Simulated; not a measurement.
# Pd (P6_3/mmc): a series of runs

Runs on Pd. Level: LDA. Tasks: single point, equation of state.

Program: an electronic-structure code. These are calculated values, not measurements. Logs are shortened: lines on timing, memory, paths and dates and some standing lists are left out, and cuts for length are marked.

### 1 The crystal as given

It takes space group P6_3/mmc (No. 194, hexagonal). The conventional cell has a = 2.784 Å, b = 2.784 Å, c = 4.629 Å, α = 90.00°, β = 90.00°, γ = 120.00°. Pd (site symmetry -6m2) has 12 Pd at 2.78 to 2.82 Å as nearest neighbours.

This isn't the form of Pd at room conditions, which is fcc.

### 2 Single point, LDA, 14.60 Å³/atom (volume scaled by 0.94)

File input.yaml:

```yaml
crystal:
  lattice:
    - [2.7268396102, 0.0, 0.0]
    - [-1.3634198051, 2.3615123745, 0.0]
    - [0.0, 0.0, 4.5343992815]
  atoms:
    - { symbol: Pd, position: [0.3333333333, 0.6666666667, 0.25] }
    - { symbol: Pd, position: [0.6666666667, 0.3333333333, 0.75] }
hamiltonian:
  xc: lda
  pseudopotentials: { kind: paw }
kpoints:
  mp_grid: { grid: [11, 11, 6] }
scf:
  occupations: { method: fermi_dirac, width: 0.05 }
output:
  forces: true
  stress: true
  eigenvalues: true
```

Potentials or basis: built-in PAW.

Run with:

```console
$ dft run input.yaml --threads 2 --pin off --max-ram 5632MiB --backend cpu --events-out ev --progress --plain --runs-dir out
```

The log of the run:

```text
Warning: RAYON_NUM_THREADS=2 ignored (pool sized by the plan → 2); use --threads N
Engine: dft, x86_64-unknown-linux-gnu
Pseudopotentials: kind: paw
Pseudopotential: Pd, paw, valence charge 18, recommended cutoff 420 eV (normal), Pd.paw
Functional definition: SPW92
  exchange = slater_x
  correlation = pw_c
Crystal: 2 atoms, lattice volume = 29.199 Å³
Basis set: ecut = 420 eV, 573 PW (Γ)
Bands: 22, of which v1, the nominal top of the filled ones, is band 18 counted from 1 (17 counted from 0)
Symmetry: 24 space group operations
Space group: P63/mmc (ITA 194), of the structure as read, at distance tolerance 3.1e-5 Å
k-points: 64 of 726
Non-local potential: Pd, projectors of the file, l = 0: 2, l = 1: 2, l = 2: 2, l = 3: 1
PAW form: soft (Blöchl's): semilocal exchange-correlation on the pseudo side does not see the compensation charge
PAW frozen core: Pd, regenerated for the run's functional, and the local potential with it (the file was generated under x = pbe(κ = 0.804, μ = 0.2195149727645171), c = pbe(β = 0.06672455060314922))
PAW one-centre angular grid: Pd, 590 points (default); XC on 64 Gauss nodes
Initial density: superposition of atomic densities (neutral atoms: chi_scale 0, normalization atom), corrected by the library's trained network
Initial wavefunctions: pseudopotential atomic-orbital guess
Functional: x = slater, c = lda
SCF iter   1: F=—  HF=-13689.094525 eV  |F-HF|=—  |Δ(HF+E_count)|=         —  Δρ=1.35e-2  dr2=3.84e-2  ethr=1.77e-3  ⟨swp⟩=5.8  Hψ=6397  notcnv=0
preconditioner: auto → Kerker (q_TF=auto, 2.825 Å⁻¹)  [metal: Δε(μ)=0.011 eV  Ē_g=9.476 eV  σ=0.050 eV  W_gap=0.05  n_scr=10 (ndim 8)  ℏωp=30.7 eV  f_vac=0.000  D(μ)=5.57/eV (n_scr^D=98)]
SCF iter   2: F=—  HF=-13689.085911 eV  |F-HF|=—  |Δ(HF+E_count)|=   8.61e-3  Δρ=5.55e-3  dr2=6.13e-3  ethr=1.07e-4  ⟨swp⟩=2.3  Hψ=2327  notcnv=0
SCF iter   3: F=—  HF=-13689.084121 eV  |F-HF|=—  |Δ(HF+E_count)|=   1.79e-3  Δρ=9.31e-4  dr2=1.36e-4  ethr=1.70e-5  ⟨swp⟩=2.1  Hψ=1820  notcnv=0
SCF iter   4: F=—  HF=-13689.084087 eV  |F-HF|=—  |Δ(HF+E_count)|=   3.45e-5  Δρ=1.40e-4  dr2=2.81e-6  ethr=3.77e-7  ⟨swp⟩=2.2  Hψ=1863  notcnv=0
SCF iter   5: F=—  HF=-13689.084089 eV  |F-HF|=—  |Δ(HF+E_count)|=   2.52e-6  Δρ=3.35e-5  dr2=2.04e-7  ethr=7.80e-9  ⟨swp⟩=1.6  Hψ=1836  notcnv=0
SCF iter   6: F=-13689.084089 eV  HF=-13689.084089 eV  |F-HF|=4.87e-9  |Δ(HF+E_count)|=   1.26e-8  Δρ=9.33e-6  dr2=1.86e-8  ethr=2.78e-10  ⟨swp⟩=3.9  Hψ=4284  notcnv=0
SCF 1 converged in 6 iterations: F = -13689.084089 eV  dr2 = 1.86e-8
SCF converged after 6 iterations
Free energy (F): -13689.084089 eV
Harris-Foulkes:  -13689.084089 eV  (|F-HF|=4.87e-9)
Internal energy: -13689.039489 eV  (E = F + TS)
E sigma→0 (E₀):  -13689.061789 eV
Entropy (-TS):   -0.044601 eV (-22.300 meV/atom)
Fermi energy:    19.750308 eV
--- Per-component energies (eV) ---
  E_band       = -275.543837
  E_kinetic    = 1027.073014
  E_local      = -3476.541063  (includes V_loc(G=0)·N_el)
  E_nonlocal   = 445.764542
  E_hartree    = 1407.236482
  E_xc         = -335.536996
  E_vxc        = -422.894764  (∫ρ·V_xc dr)
  E_paw        = -7245.382828  (= ΣΔE_a)
  E_vpaw       = -663.423572  (= ΣTr[D̂ρ^β])
  E_aug_tail   = 0.000421  (compensation charges beyond the density's cutoff)
  E_ewald      = -5513.014530
  E_core_change = 1.361468  (= ΣΔE_core)
  E_smearing   = -0.044601  (= −TS)
  E_closure    = -0.000000  (closes the sum)
  Σ components = -13689.084089   (vs F -13689.084089, Δ=0.00e0)
--- Forces (eV/Å), atoms counted from 1 ---
  atom   1  Pd     0.00000000     0.00000000     0.00000000
  atom   2  Pd     0.00000000    -0.00000000     0.00000000
  max |Σ_I F_I| component: 0.00e0 eV/Å
--- Stress (GPa, compression-positive) ---
       -5.789522      -0.000000       0.000000
       -0.000000      -5.789522       0.000000
        0.000000       0.000000      -5.184336
  P = ⅓ Tr σ = -5.5878 GPa (-55.878 kbar)
--- Band table (eV; the first three rows and the last of 64) ---
  k-point 0: bands = ["-64.2721", "-64.2188", "-30.1939", "-29.8886", "-29.8886", "-29.8331", "-29.8331", "-29.7830", "12.3870", "14.2818", "16.7101", "16.9202", "16.9202", "17.2870", "17.2870", "18.0094", "18.0094", "19.4994", "19.4994", "20.4874", "26.7332", "36.7364"]
  k-point 1: bands = ["-64.2686", "-64.2224", "-30.1669", "-29.8849", "-29.8849", "-29.8368", "-29.8368", "-29.8110", "12.6327", "14.3226", "16.6428", "16.8649", "16.8649", "17.2084", "17.2084", "18.1963", "18.1963", "19.4657", "19.4657", "19.4994", "28.0888", "36.3044"]
  k-point 2: bands = ["-64.2588", "-64.2322", "-30.0927", "-29.8873", "-29.8747", "-29.8747", "-29.8470", "-29.8470", "13.2971", "14.3556", "16.5337", "16.8161", "16.8161", "17.0333", "17.0333", "17.8408", "18.6023", "18.6023", "19.3220", "19.3220", "30.8729", "35.6362"]
  k-point 63: bands = ["-64.1989", "-64.1989", "-30.1783", "-30.1783", "-30.0861", "-30.0861", "-29.8810", "-29.8810", "15.3937", "15.3937", "16.0468", "16.0468", "16.8635", "16.8635", "17.9551", "17.9551", "19.5823", "19.5823", "26.0591", "26.0591", "28.4883", "28.4883"]
```

Wall time 0.87 s (2 threads of AMD EPYC 7R43 (Zen 3), shared host); peak memory 0.36 GiB.

Results:

```
Free energy            : -13689.0841 eV
Pressure               : -5.6 GPa
Band gap on the k mesh : none (metal or under the smearing width)
```

Caveat: the PAW data sets come from PBE, with cores solved anew for the run's functional, which leaves a small shift of forces and pressure.

### 3 Single point, LDA, 14.91 Å³/atom (volume scaled by 0.96)

Changes to input.yaml since step 2:

```diff
@@ -2,5 +2,5 @@
   lattice:
-    - [2.7268396102, 0.0, 0.0]
-    - [-1.3634198051, 2.3615123745, 0.0]
-    - [0.0, 0.0, 4.5343992815]
+    - [2.7460433387, 0.0, 0.0]
+    - [-1.3730216694, 2.3781432912, 0.0]
+    - [0.0, 0.0, 4.566332723]
   atoms:
```

Potentials or basis: built-in PAW.

Run with:

```console
$ dft run input.yaml --threads 2 --pin off --max-ram 5632MiB --backend cpu --events-out ev --progress --plain --runs-dir out
```

Wall time 0.89 s (2 threads of AMD EPYC 7R43 (Zen 3), shared host); peak memory 0.36 GiB.

It converged, with:

- Free energy: -13689.0548 eV
- Pressure: -9.4 GPa
- Band gap on the k mesh: none (metal or under the smearing width)

Caveat: the PAW data sets come from PBE, with cores solved anew for the run's functional, which leaves a small shift of forces and pressure.

### 4 Single point, LDA, 15.22 Å³/atom (volume scaled by 0.98)

Changes to input.yaml since step 3:

```diff
@@ -2,5 +2,5 @@
   lattice:
-    - [2.7460433387, 0.0, 0.0]
-    - [-1.3730216694, 2.3781432912, 0.0]
-    - [0.0, 0.0, 4.566332723]
+    - [2.7649821671, 0.0, 0.0]
+    - [-1.3824910836, 2.3945447978, 0.0]
+    - [0.0, 0.0, 4.597825668]
   atoms:
```

Run with:

```console
$ dft run input.yaml --threads 2 --pin off --max-ram 5632MiB --backend cpu --events-out ev --progress --plain --runs-dir out
```

Wall time 0.91 s (2 threads of AMD EPYC 7R43 (Zen 3), shared host); peak memory 0.36 GiB.

It converged, with:

```yaml
Free_energy: -13689.0116 eV
Pressure: -12.8 GPa
Band_gap_on_the_k_mesh: none (metal or under the smearing width)
```

Caveat: the PAW data sets come from PBE, with cores solved anew for the run's functional, which leaves a small shift of forces and pressure.

### 5 Single point, LDA, 15.53 Å³/atom

Changes to input.yaml since step 4:

```diff
@@ -2,5 +2,5 @@
   lattice:
-    - [2.7649821671, 0.0, 0.0]
-    - [-1.3824910836, 2.3945447978, 0.0]
-    - [0.0, 0.0, 4.597825668]
+    - [2.7836650458, 0.0, 0.0]
+    - [-1.3918325229, 2.4107246453, 0.0]
+    - [0.0, 0.0, 4.628893]
   atoms:
```

Run with:

```console
$ dft run input.yaml --threads 2 --pin off --max-ram 5632MiB --backend cpu --events-out ev --progress --plain --runs-dir out
```

Wall time 0.92 s (2 threads of AMD EPYC 7R43 (Zen 3), shared host); peak memory 0.36 GiB.

The run converged. Its results:

| Item | Value |
| --- | --- |
| Free energy | -13688.9563 eV |
| Pressure | -15.6 GPa |
| Band gap on the k mesh | none (metal or under the smearing width) |

Caveat: the PAW data sets come from PBE, with cores solved anew for the run's functional, which leaves a small shift of forces and pressure.

### 6 Single point, LDA, 15.84 Å³/atom (volume scaled by 1.02)

Changes to input.yaml since step 5:

```diff
@@ -2,5 +2,5 @@
   lattice:
-    - [2.7836650458, 0.0, 0.0]
-    - [-1.3918325229, 2.4107246453, 0.0]
-    - [0.0, 0.0, 4.628893]
+    - [2.8021004509, 0.0, 0.0]
+    - [-1.4010502255, 2.4266901745, 0.0]
+    - [0.0, 0.0, 4.6595488139]
   atoms:
```

Potentials or basis: built-in PAW.

Run with:

```console
$ dft run input.yaml --threads 2 --pin off --max-ram 5632MiB --backend cpu --events-out ev --progress --plain --runs-dir out
```

It took 0.92 s on 2 threads of AMD EPYC 7R43 (Zen 3), shared host; peak memory 0.36 GiB.

The run converged. Its results:

```
Free energy            : -13688.8907 eV
Pressure               : -18.1 GPa
Band gap on the k mesh : none (metal or under the smearing width)
```

Caveat: the PAW data sets come from PBE, with cores solved anew for the run's functional, which leaves a small shift of forces and pressure.

### 7 Single point, LDA, 16.15 Å³/atom (volume scaled by 1.04)

Changes to input.yaml since step 6:

```diff
@@ -2,5 +2,5 @@
   lattice:
-    - [2.8021004509, 0.0, 0.0]
-    - [-1.4010502255, 2.4266901745, 0.0]
-    - [0.0, 0.0, 4.6595488139]
+    - [2.8202964182, 0.0, 0.0]
+    - [-1.4101482091, 2.4424483444, 0.0]
+    - [0.0, 0.0, 4.6898064722]
   atoms:
```

Run with:

```console
$ dft run input.yaml --threads 2 --pin off --max-ram 5632MiB --backend cpu --events-out ev --progress --plain --runs-dir out
```

Wall time 0.97 s (2 threads of AMD EPYC 7R43 (Zen 3), shared host); peak memory 0.36 GiB.

It converged, with:

```
Free energy            : -13688.8162 eV
Pressure               : -20.3 GPa
Band gap on the k mesh : none (metal or under the smearing width)
```

Caveat: the PAW data sets come from PBE, with cores solved anew for the run's functional, which leaves a small shift of forces and pressure.

### 8 Single point, LDA, 16.46 Å³/atom (volume scaled by 1.06)

Changes to input.yaml since step 7:

```diff
@@ -2,5 +2,5 @@
   lattice:
-    - [2.8202964182, 0.0, 0.0]
-    - [-1.4101482091, 2.4424483444, 0.0]
-    - [0.0, 0.0, 4.6898064722]
+    - [2.838260574, 0.0, 0.0]
+    - [-1.419130287, 2.4580057597, 0.0]
+    - [0.0, 0.0, 4.7196786564]
   atoms:
```

Run with:

```console
$ dft run input.yaml --threads 2 --pin off --max-ram 5632MiB --backend cpu --events-out ev --progress --plain --runs-dir out
```

It took 1 s on 2 threads of AMD EPYC 7R43 (Zen 3), shared host; peak memory 0.35 GiB.

Results (log left out):

```
Free energy            : -13688.7340 eV
Pressure               : -22.1 GPa
Band gap on the k mesh : none (metal or under the smearing width)
```

Caveat: the PAW data sets come from PBE, with cores solved anew for the run's functional, which leaves a small shift of forces and pressure.

### 9 Equation of state, LDA

Potentials or basis: built-in PAW.

This step only gathers the single runs of the series.

Results:

```yaml
Equilibrium_volume: "14.22 Å³/atom (rough: see the caveat)"
Bulk_modulus_at_fixed_shape_and_positions: 226 GPa (rough)
```

Energy against volume, from the lowest point:
```csv
volume (Å³/atom),energy (meV/atom)
14.600,0.00
14.910,14.66
15.221,36.26
15.531,63.89
15.842,96.69
16.153,133.96
16.463,175.04
```

Caveat: the minimum lies near or beyond the end of the volumes run; the cell was scaled at fixed shape and fractional positions, which overstates the stiffness of a crystal with free parameters, most of all of layers and chains.
